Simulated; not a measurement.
## ⁸⁵Rb nuclear quadrupole resonance in RbBaPS4

Cell: a Materials Project structure (computed, not necessarily an observed phase).

Space group Pnma (No. 62); a = 11.7277, b = 6.8325, c = 10.2143 Å.

```
site  Wyckoff  site symmetry       x       y       z
  Rb       4c            .m.  0.9157  0.2500  0.8458
  Ba       4c            .m.  0.8510  0.2500  0.3944
   P       4c            .m.  0.6841  0.2500  0.1074
 S13       8d              1  0.7841  0.4945  0.1154
 S21       4c            .m.  0.5815  0.2500  0.2714
 S25       4c            .m.  0.5902  0.2500  0.9363
```

One atom of each set is listed.

Level of theory: DFT, r2SCAN, plane waves and PAW, scalar-relativistic, 500 eV cutoff, Γ-centred 3×4×3 k-points, Fermi–Dirac smearing 0.02 eV.

⁸⁵Rb: I = 5/2, Q = 276.0 mb (year-2017 value). Static lattice, zero field.

Question: Predict the zero-field ⁸⁵Rb lines of each site.

Answer: For I = 5/2 and η = 0 the lines are 3|C_Q|/20 and twice that; η pulls their ratio below 2. At large η the states mix, and weaker lines appear at sums of the main ones; lines under 5 % of the strongest are left out.

```
site  atoms  V_zz (10²¹ V/m²)  C_Q (MHz)     η  line frequencies (MHz)
  Rb      4             -3.03      -20.2  0.80        4.67, 5.52, 10.2
```

Question: And for ⁸⁷Rb (I = 3/2, Q = 133.5 mb) on Rb?

Answer: C_Q scales with Q to -9.78 MHz, with lines at 5.39 MHz.

Without spin–orbit coupling (the program notes it for Rb) the gradients can shift by some per cent, and by up to a factor of two, as the program warns.

Time and hardware: the run behind this (28 atoms in its input) needed 5.9 min on one thread of Intel Xeon Platinum 8488C (Sapphire Rapids). Launch command: `dft run input.yaml --threads 1 --pin off --max-ram 2560MiB --backend cpu --events-out ev --progress --plain --runs-dir out`. The host was shared, and the program was a development build.
